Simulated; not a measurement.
Input and command of a calculation (plane waves; scalar-relativistic PAW potentials unless the input names others):

```yaml
crystal:
  lattice:
    - [-3.9481842881, 3.9481842881, 3.9481842881]
    - [3.9481842881, -3.9481842881, 3.9481842881]
    - [3.9481842881, 3.9481842881, -3.9481842881]
  atoms:
    - { symbol: Ti, position: [0.0, 0.0, 0.0] }
    - { symbol: Ti, position: [0.5, 0.5, 0.0] }
    - { symbol: Ti, position: [0.5, 0.0, 0.5] }
    - { symbol: Ti, position: [0.0, 0.5, 0.5] }
    - { symbol: Pt, position: [0.5, 0.25, 0.25] }
    - { symbol: Pt, position: [0.0, 0.75, 0.25] }
    - { symbol: Pt, position: [0.0, 0.25, 0.75] }
    - { symbol: Pt, position: [0.5, 0.75, 0.75] }
    - { symbol: Pt, position: [0.25, 0.5, 0.25] }
    - { symbol: Pt, position: [0.75, 0.0, 0.25] }
    - { symbol: Pt, position: [0.75, 0.5, 0.75] }
    - { symbol: Pt, position: [0.25, 0.0, 0.75] }
    - { symbol: Pt, position: [0.25, 0.25, 0.5] }
    - { symbol: Pt, position: [0.75, 0.75, 0.5] }
    - { symbol: Pt, position: [0.75, 0.25, 0.0] }
    - { symbol: Pt, position: [0.25, 0.75, 0.0] }
basis:
  ecutwfc: 420
  ecutrho_ratio: 1
kpoints:
  mp_grid: { grid: [6, 6, 6] }
hamiltonian:
  xc: pbe
scf:
  occupations: { method: gaussian, width: 0.1 }
  max_iter: 80
output:
  forces: true
  eigenvalues: true
  stress: true
```

```bash
dft run input.yaml --threads 2 --pin off --max-ram 5120MiB --backend cpu --events-out ev --progress --plain --runs-dir out
```

Abridged log:
```
Pseudopotentials: kind: paw
Pseudopotential: Ti, paw, valence charge 12, recommended cutoff 420 eV (normal)
Pseudopotential: Pt, paw, valence charge 18, recommended cutoff 420 eV (normal)
Functional definition: PBE
Crystal: 16 atoms, lattice volume = 246.180 Å³
Basis set: ecut = 420 eV, 4897 PW (Γ), exchange–correlation on 72×72×72 points (8 copies of the dense FFT grid, shifted against one another)
Bands: 159, of which v1, the nominal top of the filled ones, is band 132 counted from 1 (131 counted from 0)
Symmetry: 192 space group operations
Space group: Pm-3m (ITA 221), of the structure as read, at distance tolerance 6.3e-5 Å
k-points: 16 of 216
Initial density: superposition of atomic densities (neutral atoms: chi_scale 0, normalization atom), corrected by the library's trained network
Initial wavefunctions: pseudopotential atomic-orbital guess
Functional: x = pbe(κ = 0.804, μ = 0.21951497), c = pbe(β = 0.06672455)
SCF iter   1: F=—  HF=-160290.573724 eV  |F-HF|=—  |Δ(HF+E_count)|=         —  Δρ=1.42e-2  dr2=7.72e-1  ethr=1.77e-3  ⟨swp⟩=4.9  Hψ=7883  notcnv=0  defer=5
SCF iter   2: F=—  HF=-160290.538777 eV  |F-HF|=—  |Δ(HF+E_count)|=   3.49e-2  Δρ=7.65e-3  dr2=2.40e-1  ethr=2.93e-4  ⟨swp⟩=1.9  Hψ=3000  notcnv=0  defer=67
SCF iter   3: F=—  HF=-160290.520945 eV  |F-HF|=—  |Δ(HF+E_count)|=   1.78e-2  Δρ=8.32e-4  dr2=1.24e-3  ethr=9.09e-5  ⟨swp⟩=2.0  Hψ=3028  notcnv=0  defer=67
SCF iter   4: F=—  HF=-160290.521027 eV  |F-HF|=—  |Δ(HF+E_count)|=   8.25e-5  Δρ=2.00e-4  dr2=1.67e-4  ethr=4.69e-7  ⟨swp⟩=2.0  Hψ=3591  notcnv=0  defer=67
SCF iter   5: F=—  HF=-160290.520978 eV  |F-HF|=—  |Δ(HF+E_count)|=   4.95e-5  Δρ=4.65e-5  dr2=4.67e-6  ethr=6.31e-8  ⟨swp⟩=2.0  Hψ=2971  notcnv=0  defer=67
SCF iter   6: F=—  HF=-160290.518905 eV  |F-HF|=—  |Δ(HF+E_count)|=   2.07e-3  Δρ=4.38e-5  dr2=3.73e-6  ethr=1.77e-9  ⟨swp⟩=2.1  Hψ=4643  notcnv=0  defer=170
SCF iter   7: F=—  HF=-160290.518905 eV  |F-HF|=—  |Δ(HF+E_count)|=   4.87e-7  Δρ=1.86e-5  dr2=1.44e-6  ethr=1.41e-9  ⟨swp⟩=1.8  Hψ=2368  notcnv=0  defer=170
SCF iter   8: F=-160290.518905 eV  HF=-160290.518905 eV  |F-HF|=5.43e-8  |Δ(HF+E_count)|=   1.00e-7  Δρ=4.95e-6  dr2=7.50e-8  ethr=3.79e-11  ⟨swp⟩=6.9  Hψ=8887  notcnv=0
SCF 1 converged in 8 iterations: F = -160290.518905 eV  dr2 = 7.50e-8
SCF converged after 8 iterations
Free energy (F): -160290.518905 eV
Harris-Foulkes:  -160290.518905 eV  (|F-HF|=5.43e-8)
Internal energy: -160290.500876 eV  (E = F + TS)
E sigma→0 (E₀):  -160290.509890 eV
Entropy (-TS):   -0.018030 eV (-1.127 meV/atom)
Fermi energy:    21.511099 eV
--- Forces (eV/Å), atoms counted from 1 ---
  atom   1  Ti     0.00000000     0.00000000     0.00000000
  atom   2  Ti     0.00000000     0.00000000     0.00000000
  atom   3  Ti     0.00000000     0.00000000     0.00000000
  atom   4  Ti     0.00000000     0.00000000     0.00000000
  atom   5  Pt     0.00000000     0.00000000     0.00000000
  atom   6  Pt     0.00000000     0.00000000     0.00000000
  atom   7  Pt     0.00000000     0.00000000     0.00000000
  atom   8  Pt     0.00000000     0.00000000     0.00000000
  atom   9  Pt     0.00000000     0.00000000     0.00000000
  atom  10  Pt     0.00000000     0.00000000     0.00000000
  atom  11  Pt     0.00000000     0.00000000     0.00000000
  atom  12  Pt     0.00000000     0.00000000     0.00000000
  atom  13  Pt     0.00000000     0.00000000     0.00000000
  atom  14  Pt     0.00000000     0.00000000     0.00000000
  atom  15  Pt     0.00000000     0.00000000     0.00000000
  atom  16  Pt     0.00000000     0.00000000     0.00000000
--- Stress (GPa, compression-positive) ---
        6.669727       0.000000       0.000000
        0.000000       6.669727       0.000000
        0.000000       0.000000       6.669727
  P = ⅓ Tr σ = 6.6697 GPa (66.697 kbar)
```

Problem. What is wrong with this input?

Solution. The fault is a density cutoff too low for products of the waves, which reach up to 4 times the waves' cutoff (basis.ecutrho_ratio: not typed → 1, the first being the value of the sound run). Setting it back cures it. The log, from which this was withheld above, says: «Warning: basis.ecutrho_ratio = 1 (ecutrho = 420 eV) is below the records' recommended 1680 eV» «settings of this run that can trade accuracy for cost: basis.ecutrho_ratio < 4. Do not mix this run's numbers with those of runs without the same settings; the input reference describes each key» The run converged all the same, with an energy at zero smearing 121 meV/atom below the reference's, pressure 6.67 GPa, largest force 0.000 eV/Å, no gap on the mesh, so convergence alone doesn't show that an input is right. A reference run on usual settings, whose relaxation ended at this geometry, converged, and the end of its own relaxation has pressure -0.07 GPa, largest force 0.000 eV/Å, no gap on the mesh.

It took 27 s on 2 threads of Arm Neoverse V2, on a shared host, peak memory 1.1 GiB.